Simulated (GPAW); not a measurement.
Crystal: Nb.

```
CELL_PARAMETERS angstrom
-1.66395 1.66395 1.66395
1.66395 -1.66395 1.66395
1.66395 1.66395 -1.66395
ATOMIC_POSITIONS crystal
Nb 0.00000 0.00000 0.00000
```

- Program: GPAW 26.7.0
- Task: relaxation of cell and atoms
- Functional: PBEsol
- Potentials or basis: PAW data sets generated in the run's folder for this functional
- Cutoff: 600 eV
- Basis: pw
- k mesh: 11 × 11 × 11
- Occupations: fermi-dirac, width 0.05 eV
- Spin: no spin polarisation

At the start: pressure -8.4 GPa; volume 18.43 Å³/atom.

Where does the relaxation end?

Over 3 steps the energy falls by 24.0 meV/atom and the volume is 17.51 Å³/atom (-5.0 %); space group Im-3m (No. 229, to 0.05 Å).

The path:
```csv
step,energy change (eV),largest force (eV/Å),pressure (GPa),volume (Å³)
1,0.0000,0.0000,-8.45,18.43
2,-0.0234,0.0000,-1.61,17.68
3,-0.0240,0.0000,0.04,17.51
```

Final structure:
```
CELL_PARAMETERS angstrom
-1.63592 1.63592 1.63592
1.63592 -1.63592 1.63592
1.63592 1.63592 -1.63592
ATOMIC_POSITIONS crystal
Nb 0.00000 0.00000 0.00000
```

Caveat: the real-space grid changes only in steps as the cell moves.

Run time: the PBEsol cell relaxation behind this took 29 s of wall time on one thread of Arm Neoverse V2. The host was shared with other jobs.
